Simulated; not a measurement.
# HfTe3: properties of a relaxed candidate, part 3 of 3

The task, for HfTe3: compute bands, density of states and charges and repeat the electronic structure at other levels of theory.

DFT PBE, scalar-relativistic, plane waves, PAW. Earlier steps stand in the parts before.

**4. Level of theory: PBEsol**

Input file input.yaml:

```yaml
crystal:
  lattice:
    - [5.9535476185, 0.0, -0.008107408]
    - [0.0, 3.9144663648, 0.0]
    - [-0.6791673011, 0.0, 10.5722868109]
  atoms:
    - { symbol: Hf, position: [0.2689928986, 0.75, 0.161013764] }
    - { symbol: Hf, position: [0.7310071014, 0.25, 0.838986236] }
    - { symbol: Te, position: [0.4696617076, 0.75, 0.6813139908] }
    - { symbol: Te, position: [0.5303382924, 0.25, 0.3186860092] }
    - { symbol: Te, position: [0.7560445451, 0.75, 0.0494769909] }
    - { symbol: Te, position: [0.2439554549, 0.25, 0.9505230091] }
    - { symbol: Te, position: [0.9548460707, 0.75, 0.6805887992] }
    - { symbol: Te, position: [0.0451539293, 0.25, 0.3194112008] }
basis:
  ecutwfc: 420
kpoints:
  mp_grid: { grid: [6, 10, 4] }
  band_path:
    path:
      - [0.0, 0.0, 0.0]
      - [0.0, 0.5, 0.0]
      - [0.0, 0.5, 0.5]
      - [0.0, 0.0, 0.5]
      - [0.0, 0.0, 0.0]
      - [-0.5, 0.0, 0.5]
      - [-0.5, 0.5, 0.5]
      - [0.0, 0.5, 0.0]
      - [-0.5, 0.5, 0.0]
      - [-0.5, 0.0, 0.0]
      - [0.0, 0.0, 0.0]
    npoints: 14
hamiltonian:
  xc: pbesol
scf:
  occupations: { method: gaussian, width: 0.1 }
  n_extra_bands: 20
output:
  forces: true
  stress: true
  eigenvalues: true
  populations: true
  dos: { projected: true, de: 0.02, nscf_kmesh: { grid: [8, 12, 5] } }
  bader: true
  write_density: true
  write_potential: true
  elf: true
  volumetric_format: npy
```

Command:

```bash
dft run input.yaml --threads 1 --pin off --max-ram 2560MiB --backend cpu --events-out ev --progress --plain --runs-dir out
```

The log of the run:

```text
Warning: RAYON_NUM_THREADS=1 ignored (pool sized by the plan → 1); use --threads N
scf.n_extra_bands = 20 over 74 filled bands (N_el = 148.0): the run solves 94 bands
Engine: dft, aarch64-unknown-linux-gnu
Pseudopotentials: kind: paw
Pseudopotential: Hf, paw, valence charge 26, recommended cutoff 420 eV (normal), Hf.paw
Pseudopotential: Te, paw, valence charge 16, recommended cutoff 420 eV (normal), Te.paw
Functional definition: PBEsol
  exchange = pbesol_x
  correlation = pbesol_c
Crystal: 8 atoms, lattice volume = 246.365 Å³
Basis set: ecut = 420 eV, 4805 PW (Γ), exchange–correlation on 80×54×144 points (8 copies of the dense FFT grid, shifted against one another)
Bands: 94, of which v1, the nominal top of the filled ones, is band 74 counted from 1 (73 counted from 0)
Symmetry: 4 space group operations
Space group: P21/m (ITA 11), of the structure as read, at distance tolerance 6.3e-5 Å
k-points: 84 of 240
Non-local potential: Hf, projectors of the file, l = 0: 3, l = 1: 2, l = 2: 2, l = 3: 3
Non-local potential: Te, projectors of the file, l = 0: 2, l = 1: 2, l = 2: 2, l = 3: 2
PAW form: soft (Blöchl's): semilocal exchange-correlation on the pseudo side does not see the compensation charge
PAW frozen core: Hf, regenerated for the run's functional, and the local potential with it (the file was generated under x = pbe(κ = 0.804, μ = 0.2195149727645171), c = pbe(β = 0.06672455060314922))
PAW frozen core: Te, regenerated for the run's functional, and the local potential with it (the file was generated under x = pbe(κ = 0.804, μ = 0.2195149727645171), c = pbe(β = 0.06672455060314922))
PAW one-centre angular grid: Hf, 590 points (default); XC on 64 Gauss nodes
PAW one-centre angular grid: Te, 590 points (default); XC on 64 Gauss nodes
Initial density: superposition of atomic densities (neutral atoms: chi_scale 0, normalization atom), corrected by the library's trained network
Initial wavefunctions: pseudopotential atomic-orbital guess
Functional: x = pbesol(κ = 0.804, μ = 0.12345679012345678), c = pbesol(β = 0.046)
SCF iter   1: F=—  HF=-72610.106016 eV  |F-HF|=—  |Δ(HF+E_count)|=         —  Δρ=3.53e-3  dr2=4.21e-2  ethr=1.77e-3  ⟨swp⟩=6.1  Hψ=29855  notcnv=0  defer=186
preconditioner: auto → LDOS  [metal: Δε(μ)=0.017 eV  Ē_g=11.800 eV  σ=0.100 eV  W_gap=0.09  n_scr=66 (ndim 8)  ℏωp=20.1 eV  f_vac=0.089  D(μ)=2.48/eV (n_scr^D=10)  β→1.0]
SCF iter   2: F=—  HF=-72610.110114 eV  |F-HF|=—  |Δ(HF+E_count)|=   4.10e-3  Δρ=1.81e-3  dr2=1.99e-2  ethr=2.84e-5  ⟨swp⟩=2.0  Hψ=15726  notcnv=0  defer=1045
SCF iter   3: F=—  HF=-72610.104972 eV  |F-HF|=—  |Δ(HF+E_count)|=   5.14e-3  Δρ=6.22e-4  dr2=2.66e-3  ethr=1.35e-5  ⟨swp⟩=2.0  Hψ=12856  notcnv=0  defer=1045
SCF iter   4: F=—  HF=-72610.104524 eV  |F-HF|=—  |Δ(HF+E_count)|=   4.47e-4  Δρ=1.49e-4  dr2=8.60e-5  ethr=1.80e-6  ⟨swp⟩=2.0  Hψ=11570  notcnv=0  defer=1045
SCF iter   5: F=—  HF=-72610.104548 eV  |F-HF|=—  |Δ(HF+E_count)|=   2.38e-5  Δρ=4.43e-5  dr2=8.39e-6  ethr=5.81e-8  ⟨swp⟩=2.0  Hψ=12870  notcnv=0  defer=1038
SCF iter   6: F=—  HF=-72610.104549 eV  |F-HF|=—  |Δ(HF+E_count)|=   4.43e-7  Δρ=1.41e-5  dr2=7.91e-7  ethr=5.67e-9  ⟨swp⟩=2.0  Hψ=12875  notcnv=0  defer=1029
SCF iter   7: F=-72610.104549 eV  HF=-72610.104549 eV  |F-HF|=8.73e-11  |Δ(HF+E_count)|=   6.52e-8  Δρ=4.96e-6  dr2=6.13e-8  ethr=6.76e-11  ⟨swp⟩=15.9  Hψ=65208  notcnv=0
SCF 1 converged in 7 iterations: F = -72610.104549 eV  dr2 = 6.13e-8
NSCF: frozen V_eff on 141 k-points
NSCF: frozen V_eff on 147 k-points
SCF converged after 7 iterations
Free energy (F): -72610.104549 eV
Harris-Foulkes:  -72610.104549 eV  (|F-HF|=8.73e-11)
Internal energy: -72610.091387 eV  (E = F + TS)
E sigma→0 (E₀):  -72610.097968 eV
Entropy (-TS):   -0.013162 eV (-1.645 meV/atom)
Fermi energy:    10.266053 eV
--- Per-component energies (eV) ---
  E_band       = -1834.716464
  E_kinetic    = 1925.991972
  E_local      = -24171.243772  (includes V_loc(G=0)·N_el)
  E_nonlocal   = -4325.130813
  E_hartree    = 12662.263885
  E_xc         = -1333.718422
  E_vxc        = -1154.714799  (∫ρ·V_xc dr)
  E_paw        = -41119.569813  (= ΣΔE_a)
  E_vpaw       = 565.867348  (= ΣTr[D̂ρ^β])
  E_aug_tail   = -0.001099  (compensation charges beyond the density's cutoff)
  E_ewald      = -16253.434400
  E_core_change = 4.751074  (= ΣΔE_core)
  E_smearing   = -0.013162  (= −TS)
  E_closure    = 0.000000  (closes the sum)
  Σ components = -72610.104549   (vs F -72610.104549, Δ=0.00e0)
--- Forces (eV/Å), atoms counted from 1 ---
  atom   1  Hf    -0.00158234     0.00000000     0.02141240
  atom   2  Hf     0.00158234     0.00000000    -0.02141240
  atom   3  Te     0.08619284     0.00000000     0.17127774
  atom   4  Te    -0.08619284     0.00000000    -0.17127774
  atom   5  Te     0.00147421     0.00000000    -0.06539907
  atom   6  Te    -0.00147421     0.00000000     0.06539907
  atom   7  Te    -0.08505610     0.00000000     0.17369288
  atom   8  Te     0.08505610     0.00000000    -0.17369288
  max |Σ_I F_I| component: 5.55e-17 eV/Å
--- Stress (GPa, compression-positive) ---
       -3.069648       0.000000      -0.005161
        0.000000      -2.863037       0.000000
       -0.005161       0.000000      -2.591960
  P = ⅓ Tr σ = -2.8415 GPa (-28.415 kbar)
--- Band table (eV; the first three rows and the last of 84) ---
  k-point 0: bands = ["-52.1070", "-52.1070", "-26.2978", "-26.2977", "-26.2011", "-26.2011", "-26.1868", "-26.1867", "-26.1622", "-26.1621", "-26.1589", "-26.1589", "-26.1380", "-26.1379", "-26.0273", "-26.0272", "-26.0220", "-26.0219", "-26.0207", "-26.0203", "-26.0160", "-26.0159", "-26.0034", "-26.0011", "-26.0001", "-25.9896", "-25.9875", "-25.9871", "-25.9800", "-25.9799", "-25.9747", "-25.9731", "-20.7614", "-20.7557", "-20.7172", "-20.7161", "-20.7052", "-20.7021", "-2.3909", "-2.1641", "-2.1064", "-2.1051", "-2.1045", "-2.0970", "-2.0948", "-2.0946", "-2.0896", "-2.0880", "-2.0875", "-2.0785", "-2.0780", "-2.0751", "-2.0746", "-1.9179", "-1.0308", "0.1073", "0.7919", "0.9137", "4.7231", "4.9686", "5.7476", "5.8853", "6.5872", "8.1419", "8.3472", "8.4051", "8.8610", "9.3068", "9.3948", "9.6821", "10.0528", "10.1773", "10.6363", "10.9230", "10.9247", "11.2644", "12.4450", "12.7661", "12.8600", "13.3292", "13.5694", "13.6052", "13.6451", "14.0493", "14.2399", "14.2430", "14.7700", "14.9827", "15.3066", "15.9699", "16.7831", "17.0441", "17.1258", "17.7478"]
  k-point 1: bands = ["-52.1070", "-52.1070", "-26.2978", "-26.2977", "-26.2011", "-26.2010", "-26.1868", "-26.1867", "-26.1622", "-26.1621", "-26.1589", "-26.1589", "-26.1380", "-26.1379", "-26.0275", "-26.0270", "-26.0221", "-26.0219", "-26.0207", "-26.0203", "-26.0161", "-26.0159", "-26.0034", "-26.0011", "-26.0001", "-25.9896", "-25.9875", "-25.9871", "-25.9800", "-25.9799", "-25.9748", "-25.9731", "-20.7614", "-20.7557", "-20.7172", "-20.7161", "-20.7052", "-20.7021", "-2.3569", "-2.1779", "-2.1051", "-2.1050", "-2.1045", "-2.0970", "-2.0948", "-2.0946", "-2.0896", "-2.0880", "-2.0874", "-2.0785", "-2.0780", "-2.0751", "-2.0746", "-1.9675", "-0.9940", "0.1059", "0.7936", "0.9118", "4.6910", "4.9539", "5.5681", "5.8930", "7.0283", "8.1059", "8.3255", "8.4090", "8.8944", "9.0272", "9.3878", "9.7584", "10.0688", "10.1593", "10.5666", "10.6569", "10.8879", "11.4563", "12.5566", "12.7878", "12.8266", "13.3039", "13.5607", "13.6939", "13.7509", "13.9982", "14.3472", "14.4096", "14.7682", "14.9919", "15.2504", "16.0642", "16.3405", "17.0159", "17.2158", "17.8190"]
  k-point 2: bands = ["-52.1070", "-52.1070", "-26.2978", "-26.2977", "-26.2011", "-26.2010", "-26.1868", "-26.1867", "-26.1622", "-26.1621", "-26.1589", "-26.1589", "-26.1380", "-26.1379", "-26.0276", "-26.0269", "-26.0221", "-26.0219", "-26.0207", "-26.0204", "-26.0161", "-26.0159", "-26.0034", "-26.0011", "-26.0001", "-25.9896", "-25.9875", "-25.9871", "-25.9800", "-25.9799", "-25.9748", "-25.9731", "-20.7614", "-20.7558", "-20.7172", "-20.7161", "-20.7052", "-20.7021", "-2.3022", "-2.2119", "-2.1051", "-2.1045", "-2.1026", "-2.0970", "-2.0948", "-2.0946", "-2.0896", "-2.0880", "-2.0874", "-2.0785", "-2.0780", "-2.0751", "-2.0746", "-2.0161", "-0.9595", "0.1044", "0.7953", "0.9098", "4.6661", "4.9127", "5.4898", "5.8996", "7.4849", "8.0736", "8.3072", "8.4111", "8.8877", "8.9268", "8.9937", "10.0009", "10.0982", "10.1280", "10.4486", "10.5603", "10.8527", "11.5200", "12.6682", "12.7679", "12.8085", "13.2832", "13.6612", "13.7690", "13.8285", "13.9207", "14.4545", "14.4943", "14.7695", "14.9955", "15.3630", "15.7302", "16.7384", "16.7752", "16.9893", "17.8749"]
  k-point 83: bands = ["-52.1060", "-52.1060", "-26.2476", "-26.2476", "-26.2041", "-26.2041", "-26.1892", "-26.1892", "-26.1738", "-26.1738", "-26.1734", "-26.1734", "-26.1564", "-26.1564", "-26.0272", "-26.0272", "-26.0234", "-26.0234", "-26.0171", "-26.0171", "-26.0132", "-26.0132", "-26.0016", "-26.0016", "-25.9936", "-25.9936", "-25.9890", "-25.9890", "-25.9795", "-25.9795", "-25.9720", "-25.9720", "-20.7757", "-20.7757", "-20.7457", "-20.7457", "-20.6963", "-20.6963", "-2.1158", "-2.1158", "-2.1056", "-2.1056", "-2.0942", "-2.0942", "-2.0892", "-2.0892", "-2.0875", "-2.0875", "-2.0825", "-2.0825", "-2.0793", "-2.0793", "-0.8312", "-0.8312", "-0.1528", "-0.1528", "-0.1308", "-0.1308", "5.2195", "5.2195", "6.5924", "6.5924", "6.8424", "6.8424", "7.9574", "7.9574", "8.3227", "8.3227", "8.5705", "8.5705", "8.9082", "8.9082", "9.4075", "9.4075", "10.0531", "10.0531", "12.5260", "12.5260", "12.9732", "12.9732", "13.2882", "13.2882", "13.8516", "13.8516", "14.7323", "14.7323", "15.0189", "15.0189", "15.4978", "15.4978", "16.8488", "16.8488", "17.2757", "17.2757"]
--- Löwdin populations: 8 sites ---
  site symbol       q [e]
     0     Hf     25.6864
     1     Hf     25.6864
     2     Te     16.0069
     3     Te     16.0069
     4     Te     16.0768
     5     Te     16.0768
     6     Te     16.0127
     7     Te     16.0127
  spilling = 0.002936 (of n_electrons = 148.000000)
--- Bader charges: 8 sites ---
  site symbol  charge [e]  shift [e]
     0     Hf      1.5860     0.0001
     1     Hf      1.5860     0.0001
     2     Te     -0.4234     0.0001
     3     Te     -0.4235     0.0001
     4     Te     -0.7353     0.0000
     5     Te     -0.7353     0.0000
     6     Te     -0.4273     0.0000
     7     Te     -0.4272     0.0000
  estimated error of the sums over rays = 5.5e-4 e
```

It took 7.8 min on 1 thread of Arm Neoverse V1, shared host; peak memory 2.1 GiB.

Site by site:

| atom | Löwdin electrons | Bader charge (e) | Bader volume (Å³) |
| --- | --- | --- | --- |
| Hf1 | 25.69 | +1.59 | 15.9 |
| Hf2 | 25.69 | +1.59 | 15.9 |
| Te3 | 16.01 | -0.42 | 37.1 |
| Te4 | 16.01 | -0.42 | 37.1 |
| Te5 | 16.08 | -0.74 | 32.8 |
| Te6 | 16.08 | -0.74 | 32.8 |
| Te7 | 16.01 | -0.43 | 37.4 |
| Te8 | 16.01 | -0.43 | 37.4 |

The Löwdin counts miss 0.43 of the 148 electrons, which the atomic orbitals do not span, so they are no charges.

From bands.tsv, the levels nearest the Fermi level at the path's corners, in eV from the Fermi level:

| point | band 71 | band 72 | band 73 | band 74 | band 75 | band 76 | band 77 | band 78 |
| --- | --- | --- | --- | --- | --- | --- | --- | --- |
| Γ | -0.21 | -0.09 | 0.37 | 0.66 | 0.66 | 1.00 | 2.18 | 2.50 |
| Z | -1.73 | -1.73 | -0.93 | -0.93 | 1.95 | 1.95 | 2.63 | 2.63 |
| D | -1.82 | -1.82 | -0.95 | -0.95 | 2.00 | 2.00 | 2.78 | 2.78 |
| B | -0.17 | -0.14 | 0.18 | 0.29 | 0.59 | 1.25 | 2.40 | 2.50 |
| Γ | -0.21 | -0.09 | 0.37 | 0.66 | 0.66 | 1.00 | 2.18 | 2.50 |
| A | -0.97 | -0.96 | -0.23 | -0.21 | 0.04 | 0.04 | 1.11 | 1.15 |
| E | -1.36 | -1.36 | -0.86 | -0.86 | -0.21 | -0.21 | 2.26 | 2.26 |
| Z | -1.73 | -1.73 | -0.93 | -0.93 | 1.95 | 1.95 | 2.63 | 2.63 |
| C2 | -1.36 | -1.36 | -0.96 | -0.96 | -0.22 | -0.22 | 2.17 | 2.17 |
| Y2 | -1.05 | -1.04 | 0.12 | 0.13 | 0.23 | 0.24 | 1.09 | 1.14 |
| Γ | -0.21 | -0.09 | 0.37 | 0.66 | 0.66 | 1.00 | 2.18 | 2.50 |

States per cell in windows of 1 eV, from dos.tsv and pdos.tsv (zero at the Fermi level):

```csv
from,to,total,Hf 6s,Hf 5d,Te 5p
-8,-7,0.00,0.00,0.00,0.00
-7,-6,0.00,0.00,0.00,0.00
-6,-5,0.88,0.05,0.07,0.71
-5,-4,4.97,0.47,0.46,3.74
-4,-3,5.09,0.12,0.66,4.03
-3,-2,7.23,0.10,1.25,5.55
-2,-1,8.71,0.06,1.88,6.45
-1,0,4.95,0.03,1.07,3.65
0,1,1.93,0.02,0.47,1.31
1,2,3.66,0.06,2.16,1.09
2,3,8.33,0.34,5.00,2.13
3,4,7.22,0.49,3.13,2.63
4,5,6.36,0.70,1.94,2.31
5,6,3.83,0.31,0.25,0.39
```

A further 116 or so states lie below the table's range.

Density in a lattice plane of the grid's cell (edges 5.95 and 10.59 Å, at 0.250 of the third edge), which holds Hf and Te.

Ten even steps from '0' (0.01 e/Å³) to '9' (30.46 e/Å³):
```
00144000000000
00011000001100
00000000039610
00000000025300
00000000000000
00000000000000
00000000000000
00000000000000
00000000000000
00000000000000
00000000000000
00000000000000
23100003300000
34100014300000
00000000000000
00000000000000
00000000000000
00000000000000
00000000000000
00011000000000
```
Columns run along the first of these edges and rows up along the second, over one cell in 14 and 20 even steps from the bottom left corner. Atoms in the plane (fractional): Hf at (0.73, 0.84), Te at (0.53, 0.32), Te at (0.24, 0.95), Te at (0.05, 0.32).

ELF in the same plane.

Ten even steps from '0' (0.01) to '9' (0.83):
```
76200376111112
88522685158831
48767861399971
12343210289950
10000011123211
10000012210122
10000011110111
00000000000000
00000000000000
23310012320000
99852379984127
76664666676357
00355540046465
00244420045554
44554554455465
77643577652136
23222233200001
01366420000000
14666641011210
36522563112211
```
Columns run along the first of these edges and rows up along the second, over one cell in 14 and 20 even steps from the bottom left corner. Atoms in the plane (fractional): Hf at (0.73, 0.84), Te at (0.53, 0.32), Te at (0.24, 0.95), Te at (0.05, 0.32).

Both are smooth fields of the valence electrons: close to the nuclei they are not physical.

Outside the cores ELF peaks at 0.81 beside Te, off the lines to its neighbours, 1.4 Å from Te; 0.77 on the Te–Hf line, 1.4 Å from Te; 0.52 on the Te–Te line, 1.3 Å from Te.

**5. Comparison of the levels of theory**

| level | gap (eV) | pressure (GPa) | CPU time | against the first |
| --- | --- | --- | --- | --- |
| PBE | 0.00 | 0.0 | 7.9 min | × 1 |
| r2SCAN | 0.00 | -0.6 | 14 min | × 1.7 |
| PBEsol | 0.00 | -2.8 | 7.9 min | × 0.99 |

All at the geometry relaxed with the first.

**6. Summary of results**

This closing draws on all 3 parts.

```
                          quantity                          value
                               gap                   none (metal)
         states at the Fermi level           2.53 per eV per cell
                     Bader charges  Hf +1.63, Te -0.76 to -0.44 e
                      gap (r2SCAN)                   none (metal)
states at the Fermi level (r2SCAN)           2.38 per eV per cell
            Bader charges (r2SCAN)  Hf +1.77, Te -0.83 to -0.47 e
                      gap (PBEsol)                   none (metal)
states at the Fermi level (PBEsol)           2.53 per eV per cell
            Bader charges (PBEsol)  Hf +1.59, Te -0.74 to -0.42 e
```

**Reading.** There is no gap at this level. Of the projected weight within 0.25 eV of the Fermi level, the largest part is Te 5p (78 %). Bader charges reach 1.6 e, so charge transfer in this metal is strong. All levels find a metal. At this fixed cell PBEsol gives -2.8 GPa, so it would relax to a smaller volume. These runs have no spin-orbit coupling; with Hf, Te it would split and shift bands.
